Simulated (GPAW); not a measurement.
Write an ASE script for GPAW 26.7.0 that does the following.

```
Task                : equation of state
Functional          : BLYP
Potentials or basis : PAW data sets generated in the run's folder for this functional
Cutoff              : 600 eV
Basis               : pw
k mesh              : 9 × 9 × 9
Occupations         : fermi-dirac, width 0.05 eV
Spin                : no spin polarisation
Eigensolver         : davidson
Maxiter             : 150
Eos scales          : [0.94, 0.96, 0.98, 1.0, 1.02, 1.04, 1.06]
```

The structure of Pd lies in POSCAR:

```
Pd
1.0
    0.0000000000      1.9465000000      1.9465000000
    1.9465000000      0.0000000000      1.9465000000
    1.9465000000      1.9465000000      0.0000000000
Pd
1
Direct
    0.0000000000      0.0000000000      0.0000000000
```

These files were run (other wordings do the same):

run.py

```python
from ase.eos import EquationOfState
from ase.io import Trajectory, read
from ase.units import GPa
from gpaw import GPAW, PW, setup_paths

setup_paths.insert(0, '.')

atoms = read('POSCAR')

traj = Trajectory('eos.traj', 'w')
volumes, energies = [], []
for x in [0.94, 0.96, 0.98, 1.0, 1.02, 1.04, 1.06]:
    a = atoms.copy()
    a.set_cell(atoms.cell * x**(1 / 3), scale_atoms=True)
    calc = GPAW(mode=PW(600),
                xc='BLYP',
                kpts={'size': (9, 9, 9), 'gamma': True},
                occupations={'name': 'fermi-dirac', 'width': 0.05},
                nbands=17,
                convergence={'density': 1e-05, 'energy': 1e-05},
                eigensolver='davidson',
                maxiter=150,
                txt=f'eos-{x:.2f}.txt')
    a.calc = calc
    energies.append(a.get_potential_energy(force_consistent=True))
    volumes.append(a.get_volume())
    p = -a.get_stress()[:3].mean() / GPa
    calc.write(f'eos-{x:.2f}.gpw')
    traj.write(a)
    print(f'{x:.2f} {volumes[-1]:10.4f} A^3 {energies[-1]:14.6f} eV {p:9.3f} GPa', flush=True)

v0, e0, B = EquationOfState(volumes, energies, eos='birchmurnaghan').fit()
print(f'V0 = {v0:.4f} A^3, E0 = {e0:.6f} eV, B0 = {B / GPa:.2f} GPa')
```

Potentials or basis: PAW data sets generated in the run's folder for this functional, pw.

Run with:

```sh
$ gpaw-setup -f BLYP Pd
$ OMP_NUM_THREADS=1 python run.py
```

Results of the run:

| Item | Value |
| --- | --- |
| Equilibrium volume | 16.29 Å³/atom (rough: see the caveat) |
| Bulk modulus | 135 GPa (rough) |

Caveat: the minimum lies near or beyond the end of the volumes run.

Run time: 35 s on 1 thread of Arm Neoverse V1, with other jobs on the host, peak memory 0.17 GiB.
